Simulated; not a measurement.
# How much do the gradients of P2O3 depend on the method?

Cell: a Materials Project structure (computed, not necessarily an observed phase).

```cif
data_P2O3
_symmetry_space_group_name_H-M 'P2_1/m'
_symmetry_Int_Tables_number 11
_cell_length_a 6.6612
_cell_length_b 8.4871
_cell_length_c 7.1844
_cell_angle_alpha 90.000
_cell_angle_beta 108.352
_cell_angle_gamma 90.000
loop_
_atom_site_label
_atom_site_type_symbol
_atom_site_symmetry_multiplicity
_atom_site_Wyckoff_symbol
_atom_site_fract_x
_atom_site_fract_y
_atom_site_fract_z
P1 P 4 f 0.7485 0.9249 0.8653
P5 P 2 e 0.6385 0.2500 0.3592
P7 P 2 e 0.2604 0.2500 0.4957
O9 O 2 e 0.1812 0.2500 0.0298
O11 O 4 f 0.8113 0.9008 0.6602
O15 O 4 f 0.4865 0.9007 0.7776
O17 O 2 e 0.4788 0.7500 0.4674
```

One atom of each set is listed.

First run. Method: Kohn–Sham DFT, PBE, plane waves and PAW, scalar-relativistic, 420 eV cutoff, Γ-centred 4×3×4 k-points, Fermi–Dirac smearing 0.02 eV.

```csv
site,V_zz (10²¹ V/m²),η
P1,-15.94,0.00
P5,-15.97,0.00
P7,-16.07,0.01
O9,11.64,0.48
O11,11.54,0.49
O15,11.49,0.50
O17,11.51,0.50
```

Second run. The same atoms and settings, except that the gradients are read without the response of the frozen cores to their surroundings (frozen_core: stored), which the first run includes.

(1) What does the second run give?

## Answers

(1) 

| site | V_zz | η | change of V_zz |
| --- | --- | --- | --- |
| P1 | -15.71 | 0.00 | +0.23 |
| P5 | -15.74 | 0.00 | +0.23 |
| P7 | -15.84 | 0.01 | +0.23 |
| O9 | 11.97 | 0.48 | +0.33 |
| O11 | 11.87 | 0.49 | +0.33 |
| O15 | 11.81 | 0.50 | +0.32 |
| O17 | 11.83 | 0.50 | +0.32 |

The largest change of V_zz is on O9, from 11.64 to 11.97. In per cent, |V_zz| changes by -1 on P, +3 on O (all sites that start above 0.5).

Of two timed runs behind this (inputs of 20 atoms), the shorter took 23 s of wall time and the longer 24 s, on one thread of AMD EPYC 9R45 (Zen 5). Launch command: `dft run input.yaml --threads 1 --pin off --max-ram 2560MiB --backend cpu --events-out ev --progress --plain --runs-dir out`. The hosts were shared with other jobs. The program was a development build.
